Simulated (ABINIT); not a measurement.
## AlP in ABINIT: the effect of strain

Crystal: AlP.

```xyz
2
Lattice="0.0000 2.7255 2.7255 2.7255 0.0000 2.7255 2.7255 2.7255 0.0000" Properties=species:S:1:pos:R:3 pbc="T T T"
P     4.0882    4.0882    4.0882
Al    0.0000    0.0000    0.0000
```

The cell isn't the ideal one: uniaxial strain of 0 %.

Alike in all runs:

- Program: ABINIT 10.8.3 (patched build)
- Task: single point
- Functional: PBE
- Potentials or basis: JTH PAW PBE v2.0
- Cutoff: 544 eV
- k mesh: 8 × 8 × 8
- Occupations: fermi-dirac, width 0.05 eV
- Spin: no spin polarisation
- Fine-grid cutoff: 1088.46 eV

| strain | gap on the mesh (eV) | pressure (GPa) |
| --- | --- | --- |
| uniaxial 0 per cent | 1.57 | 2.7 |
| uniaxial minus 4 per cent | 1.22 | 6.8 |
| uniaxial minus 2 per cent | 1.39 | 4.7 |
| uniaxial minus 1 per cent | ? | ? |
| uniaxial 1 per cent | 1.55 | 1.8 |
| uniaxial 2 per cent | 1.54 | 0.9 |
| uniaxial 4 per cent | 1.51 | -0.7 |

**Question.** What does the run with strain uniaxial minus 1 per cent give?

**Answer.** gap on the mesh 1.48 eV; pressure 3.7 GPa.

A k mesh can miss the band edges.

Run times: 7 timed runs behind this (PBE single point; inputs of 2 atoms) needed 7.7 to 13 s of wall time each (median 13 s), on one thread of Arm Neoverse V2. Launch command: `abinit run.abi > log 2>&1`. The hosts were shared, so the times are rough.
